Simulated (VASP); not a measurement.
# Settings for InP: relaxation of the atoms

InP, P1 (no. 1), 8 atoms in the cell. PBE, relaxation of the atoms; PAW potentials In_d, P (PBE set). VASP 6.6.1.

Wanted: energy within 1 meV/atom; two shortest distances of each atom within 0.01 Å.

POSCAR:
```
InP
1.0
    5.8610000000      0.0000000000      0.0000000000
    0.0000000000      5.8610000000      0.0000000000
    0.0000000000      0.0000000000      5.8610000000
In P
4 4
Direct
    0.0076250000      0.0049100000      0.0010570000
    0.4881350000      0.5059000000      0.0024270000
    0.4971920000      0.0020670000      0.5014600000
    0.0070170000      0.4955330000      0.5036130000
    0.7448340000      0.7432720000      0.7414520000
    0.2606190000      0.2456670000      0.7436940000
    0.2442970000      0.7421570000      0.2472470000
    0.7502820000      0.2604940000      0.2590510000
```

The series start from Force threshold EDIFFG (eV/Å): -0.02; Electronic threshold EDIFF (eV): 1e-6; Relaxation method: conjugate gradient, POTIM 0.5; Mixing and least electronic steps: default. Each series keeps the choices made before it, and each single choice may use up half of a tolerance.

## Force threshold EDIFFG (eV/Å)

| Force threshold EDIFFG (eV/Å) | Energy less reference (meV/atom) | Two shortest distances of each atom, largest deviation (Å) | SCF iterations | Time (s) |
|---|---|---|---|---|
| -0.1 | 0.5 | 0.009 | 38 | 13 |
| -0.05 | 0.4 | 0.004 | 47 | 16 |
| -0.03 | 0.0 | 0.001 | 82 | 29 |
| -0.02 | 0.0 | 0.001 | 82 | 34 |
| -0.01 | 0.0 | 0.000 | 85 | 29 |
| -0.005 | 0.0 | 0.000 | 85 | 29 |
| -0.002 (reference) | 0.0 | 0.000 | 93 | 31 |

Chosen: -0.05, the loosest value from which every tighter one stays within half of the tolerance.

## Electronic threshold EDIFF (eV)

| Electronic threshold EDIFF (eV) | Energy less reference (meV/atom) | Two shortest distances of each atom, largest deviation (Å) | SCF iterations | Time (s) |
|---|---|---|---|---|
| 0.001 | 0.0 | 0.001 | 39 | 15 |
| 0.0001 | 0.0 | 0.001 | 33 | 11 |
| 1e-5 | 0.0 | 0.000 | 40 | 13 |
| 1e-6 | 0.0 | 0.000 | 47 | 16 |
| 1e-7 (reference) | 0.0 | 0.000 | 62 | 18 |

Chosen: 0.001.

The chosen value ran slower here than the next tighter one.

## Relaxation method

| Relaxation method | Energy less reference (meV/atom) | Two shortest distances of each atom, largest deviation (Å) | SCF iterations | Time (s) |
|---|---|---|---|---|
| conjugate gradient, POTIM 0.5 | 0.0 | 0.000 | 39 | 15 |
| conjugate gradient, POTIM 0.2 | 0.0 | 0.001 | 44 | 17 |
| conjugate gradient, POTIM 1.0 | -0.2 | 0.004 | 83 | 33 |
| quasi-Newton, POTIM 0.5 | 0.0 | 0.002 | 23 | 8.2 |
| quasi-Newton, POTIM 0.3, 10 steps kept | 0.1 | 0.003 | 25 | 9.0 |
| quasi-Newton, POTIM 0.5, at least 5 electronic steps | 0.1 | 0.003 | 25 | 8.0 |
| damped dynamics, POTIM 0.2, SMASS 0.4 | -0.2 | 0.002 | 42 | 16 |
| damped dynamics, POTIM 0.4, SMASS 0.8 | -0.3 | 0.003 | 55 | 22 |
| velocity quench, POTIM 0.1 | -0.1 | 0.002 | 33 | 12 |

Chosen: quasi-Newton, POTIM 0.5, which stays within half of the tolerance.

## Mixing and least electronic steps

| Mixing and least electronic steps | Energy less reference (meV/atom) | Two shortest distances of each atom, largest deviation (Å) | SCF iterations | Time (s) |
|---|---|---|---|---|
| default | 0.0 | 0.000 | 23 | 8.2 |
| MAXMIX 40 | 0.0 | 0.001 | 22 | 8.2 |
| NELMIN 4 | 0.0 | 0.001 | 31 | 11 |
| NELMIN 4, MAXMIX 40 | 0.0 | 0.000 | 30 | 11 |
| ALGO Fast | 0.0 | 0.002 | 27 | 10 |

Chosen: default; no other choice that stays within half of the tolerance saves 30 % of the time.

## All choices together

| Input | Energy less reference (meV/atom) | Two shortest distances of each atom, largest deviation (Å) | Time (s) |
|---|---|---|---|
| program defaults (naive) | 0.5 | 0.005 | 9.7 |
| chosen settings | 0.4 | 0.007 | 8.2 |
| reference settings throughout | 0.0 | 0.000 | 36 |

The tolerance is met.

## The input

INCAR:
```
PREC     = Normal         # precision mode
ENCUT    = 300            # plane-wave cutoff, eV
EDIFF    = 0.001          # SCF threshold, eV
ISMEAR   = 0              # smearing method
SIGMA    = 0.05           # smearing width, eV
LREAL    = False          # projectors in reciprocal space
LASPH    = True           # aspherical terms in the spheres
NELM     = 100            # most SCF steps
ALGO     = Normal         # electronic algorithm
LWAVE    = False          # write WAVECAR
LCHARG   = False          # write CHGCAR
IBRION   = 1              # ionic algorithm
NSW      = 150            # ionic steps
ISIF     = 2              # what is computed and relaxed
EDIFFG   = -0.05          # ionic threshold
POTIM    = 0.5            # step
KPAR     = 8             
```

KPOINTS:
```
k-points
0
Gamma
  3 3 3
```

Commands:
```
cat potpaw_PBE.64/In_d/POTCAR potpaw_PBE.64/P/POTCAR > POTCAR
mpirun -np 8 vasp_std > vasp.out
```

The naive input happens to agree within the tolerance here, in 9.7 s.

Limits: the start was distorted on purpose (atoms moved at random), so the space group given is the start's and not the crystal's.

The chosen input took VASP 6.6.1 8.2 s on 8 cores (Intel Xeon 6975P-C (Granite Rapids)), a shared host.

## An input that fails: ionic step far too long

VASP's message: internal error in: us.F  at line: 1398 internal ERROR SETYLM_AUG: -15 41 2225 41 -16 40 40 If you are not a developer, you should not encounter this problem. Please submit a bug report.

Changes against the starting input:
```
- NELM = 100
- IBRION = 2
- NSW = 150
- POTIM = 0.5
+ NELM = 60
+ IBRION = 3
+ NSW = 30
+ POTIM = 5.0
+ SMASS = 0.4
```
